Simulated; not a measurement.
Cell and atoms are relaxed with the symmetry kept. Start:

Space group R3m:H (No. 160). a = 3.035 Å, b = 3.035 Å, c = 17.505 Å, α = 90.00°, β = 90.00°, γ = 120.00°
```csv
atom,site,symmetry,x,y,z
Al,3a,3m,0.0000,0.0000,0.1929
Al,3a,3m,0.6667,0.3333,0.0265
O,3a,3m,0.0000,0.0000,0.0282
O,3a,3m,0.3333,0.6667,0.2488
O,3a,3m,0.6667,0.3333,0.1399
```

Level of theory: DFT PBE+D3(BJ), scalar-relativistic, plane waves, PAW.

Cutoff 420 eV; k points 12×12×12 on the computed 5-atom cell (Γ-centred); Gaussian smearing, width 0.02 eV; no spin polarisation.

Q: What does it relax to?

A: The volume decreases by 0.17 Å³/atom to 9.14 Å³/atom, and the energy falls by 2.0 meV/atom. Final structure:
```cif
data_structure
_symmetry_space_group_name_H-M 'R3m:H'
_symmetry_Int_Tables_number 160
_cell_length_a 3.0184
_cell_length_b 3.0184
_cell_length_c 17.3798
_cell_angle_alpha 90.000
_cell_angle_beta 90.000
_cell_angle_gamma 120.000
_cell_volume 137.12
loop_
_atom_site_label
_atom_site_type_symbol
_atom_site_symmetry_multiplicity
_atom_site_Wyckoff_symbol
_atom_site_fract_x
_atom_site_fract_y
_atom_site_fract_z
_atom_site_occupancy
Al1 Al 3 a 0.00000 0.00000 0.19296 1
Al2 Al 3 a 0.66667 0.33333 0.02659 1
O1 O 3 a 0.00000 0.00000 0.02819 1
O2 O 3 a 0.33333 0.66667 0.24883 1
O3 O 3 a 0.66667 0.33333 0.13977 1
```

Course of the relaxation (steps run on the plane waves of an earlier cell, and the basis is chosen afresh near the end, so energy and pressure can step there; trial steps that raised the energy were taken back; energies are free energies):

| step | E − E_final (meV/atom) | largest force component (eV/Å) | P (GPa) | V (Å³/atom) |
| --- | --- | --- | --- | --- |
| 1 | 2.0 | 0.001 | -3.79 | 9.31 |
| 2 | 0.2 | 0.020 | -2.02 | 9.23 |
| 3 | -0.7 | 0.017 | 0.05 | 9.15 |
| 4 | -0.7 | 0.005 | 0.00 | 9.15 |
| 5 | -0.7 | 0.003 | 0.00 | 9.15 |
| 6 | 0.0 | 0.003 | -0.16 | 9.15 |
| 7 | 0.0 | 0.000 | -0.01 | 9.14 |
| 8 | 0.0 | 0.000 | -0.01 | 9.14 |

Cost: 1 run of about 3.4 core-minutes, on Intel Xeon Processor @ 2.50GHz (Skylake/Cascade Lake) (shared hosts).